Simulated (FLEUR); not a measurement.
# HfS2: band structure with LDA (Moruzzi-Janak-Williams)

**Experimental background.**

“Stress-Tuned Optical Transitions in Layered 1T-MX2 (M= Hf, Zr, Sn; X= S, Se) Crystals”, 2022, arxiv:2210.12074 quotes, for a bulk crystal of HfS2: band gap 1.96 eV (indirect).

HfS2:

```
Hf S
1.0
     3.63966    0.00000    0.00000
    -1.81983    3.15204    0.00000
     0.00000    0.00000    6.05556
Hf S
1 2
Direct
  0.00000 0.00000 0.00000
  0.33333 0.66667 0.23605
  0.66667 0.33333 0.76395
```

The cell is a database's computed one.

```yaml
Program: FLEUR MaX-R8.1 (later development tree)
Task: band structure
Functional: LDA (Moruzzi-Janak-Williams)
Potentials_or_basis: all-electron
Basis: FLAPW
Kmax: 4.49 1/bohr
k_mesh: 8 × 8 × 5
Occupations: fermi-dirac, width 0.05 eV
Spin: no spin polarisation
Gmax: 13.9 1/bohr
Muffin-tin_radii: Hf 2.59, S 1.85 bohr
lmax: Hf 10, S 8
Local_orbitals_a_species: Hf 4, S 4
Max_iterations: 60
Mixing_factor: 0.05
Mixer: Anderson
Mixer_history: 15
Density_convergence: 1e-05 me/bohr^3
```

The band gap on the k mesh is 1.04 eV, indirect (least direct gap 1.75 eV). The band gap along the path is 1.01 eV, indirect (least direct gap 1.82 eV) and the valence electrons inside the program's atomic spheres are Hf 23.89; S 3.41 (radii Hf 2.59, S 1.85 bohr).

Levels at the corners of the path, in eV from the valence-band top:
```csv
point,band 17,band 18,band 19,band 20,band 21,band 22
Γ,-0.06,-0.03,-0.03,1.85,1.85,2.51
M,-2.46,-1.79,-1.24,1.17,3.88,3.88
K,-2.06,-2.06,-1.65,2.43,3.59,3.59
Γ,-0.06,-0.03,-0.03,1.85,1.85,2.51
A,-1.68,-0.12,-0.12,1.82,1.82,2.77
L,-2.33,-1.06,-0.90,1.01,3.87,3.92
H,-2.07,-1.78,-1.78,2.60,3.28,3.28
A,-1.68,-0.12,-0.12,1.82,1.82,2.77
L,-2.33,-1.06,-0.90,1.01,3.87,3.92
M,-2.46,-1.79,-1.24,1.17,3.88,3.88
K,-2.06,-2.06,-1.65,2.43,3.59,3.59
H,-2.07,-1.78,-1.78,2.60,3.28,3.28
```

Core levels (eV from the Fermi level):
| atom | levels |
| --- | --- |
| 1 Hf | 1s1/2 -65140.3, 2s1/2 -11130.2, 2p1/2 -10632.9, 2p3/2 -9442.3, 3s1/2 -2531.5, 3p1/2 -2310.7, 3p3/2 -2055.6, 4s1/2 -505.3, 3d3/2 -1680.7, 3d5/2 -1625.1, 4p1/2 -414.9, 4p3/2 -356.3, 4d3/2 -207.4, 4d5/2 -196.7 |
| 2 S | 1s1/2 -2389.2, 2s1/2 -203.3, 2p1/2 -149.9, 2p3/2 -148.6 |
| 3 S | 1s1/2 -2389.2, 2s1/2 -203.3, 2p1/2 -149.9, 2p3/2 -148.6 |

It took 2.3 min on 1 thread of Arm Neoverse V2, on a shared host, peak memory 0.09 GiB.

Against the measured gap of HfS2, 1.96 eV (indirect; quoted in “Stress-Tuned Optical Transitions in Layered 1T-MX2 (M= Hf, Zr, Sn; X= S, Se) Crystals”, 2022, arxiv:2210.12074), the calculated 1.01 eV is off by -0.95 eV. Spin-orbit coupling on Hf is left out. The value is that of LDA (Moruzzi-Janak-Williams), without temperature or zero-point motion. The cell is a database's relaxed one, not the measured one, which moves gaps too.

Caveat: spin-orbit coupling is left out, which moves the levels of the heavy elements.
